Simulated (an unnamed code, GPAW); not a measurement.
Given: the input of a run of the unnamed code on MnAu. Atoms were shifted at random by some hundredths of an Å from the given cell, which wasn't relaxed again for these runs. The cell comes from a database or a generator and needn't be the stable form of this composition.

input.yaml

```yaml
crystal:
  lattice:
    - [3.20775807, 0.0, 0.0]
    - [0.0, 3.20775807, 0.0]
    - [0.0, 0.0, 3.20775807]
  atoms:
    - { symbol: Au, position: [-0.000642, -0.003618, -0.021551] }
    - { symbol: Mn, position: [0.500455, 0.514443, 0.498628], spin: 4.0 }
kpoints:
  mp_grid: { grid: [8, 8, 8] }
scf:
  occupations: { method: fermi_dirac, width: 0.05 }
hamiltonian:
  xc: pbesol
  pseudopotentials: { kind: all_electron, lapw: { basis_error: 0.001 } }
magnetization:
  spin_polarized: true
output:
  forces: true
  stress: true
  eigenvalues: true
  populations: true
```

Potentials or basis: all-electron LAPW, scalar-relativistic.

Run with:

```sh
$ dft run input.yaml --threads 2 --pin off --max-ram 6144MiB --backend cpu --events-out ev --progress --plain --runs-dir out
```

Problem. What does the same run look like in GPAW 26.7.0 (ASE script)? Potentials or basis there: PAW data sets generated for this functional, cutoff 600 eV.

Solution. As run (cutoffs and basis follow the program's own potentials, and thresholds, step limits or extra output files can differ):

Contents of run.py:

```python
from ase import Atoms
from ase.dft.bandgap import bandgap
from ase.io import write
from ase.units import GPa
from gpaw import GPAW, PW, setup_paths

setup_paths.insert(0, '.')

atoms = Atoms(['Au', 'Mn'],
              cell=[[3.20775807, 0.0, 0.0],
                    [0.0, 3.20775807, 0.0],
                    [0.0, 0.0, 3.20775807]],
              scaled_positions=[[-0.000642, -0.003618, -0.021551],
                                [0.500455, 0.514443, 0.498628]],
              pbc=True)
atoms.set_initial_magnetic_moments([0.0, 4.0])

calc = GPAW(mode=PW(600),
            xc='PBEsol',
            kpts={'size': (8, 8, 8), 'gamma': True},
            occupations={'name': 'fermi-dirac', 'width': 0.05},
            nbands=26,
            convergence={'density': 1e-05, 'energy': 1e-05},
            maxiter=150,
            txt='gpaw.txt')
atoms.calc = calc
energy = atoms.get_potential_energy()
forces = atoms.get_forces()
stress = atoms.get_stress()
calc.write('gs.gpw')
write('result.traj', atoms)
print(f'Energy: {energy:.6f} eV')
print('Forces (eV/A):')
print(forces.round(4))
print('Stress (GPa):', (stress / GPa).round(3))
print('Moments:', calc.get_magnetic_moments().round(3))
print('Fermi level:', round(calc.get_fermi_level(), 4), 'eV')
print(f'Gap: {bandgap(calc)[0]:.4f} eV, direct: {bandgap(calc, direct=True)[0]:.4f} eV')
```

Potentials or basis: PAW data sets generated in the run's folder for this functional, pw.

Run with:

```bash
$ gpaw-setup -f PBEsol Au Mn
$ OMP_NUM_THREADS=1 python run.py
```

Both were run:

|  | unnamed code | GPAW |
| --- | --- | --- |
| Pressure | -5.7 GPa | -4.8 GPa |
| Largest force | 0.336 eV/Å | 0.362 eV/Å |
| Net moment | 4.06 μB per cell | 4.03 μB per cell |

Where the unnamed code's input types no cutoff or centring, it takes its own default and a Γ-centred mesh.

The magnetic state is the one that the start led to; the real crystal's order can differ.

Pressure is positive in compression.

Wall times with 2 atoms in the input: PBEsol single point in the unnamed code, 3.7 min on 2 threads, on Arm Neoverse V1. The hosts were shared, so the times are rough. The unnamed code was a development build.
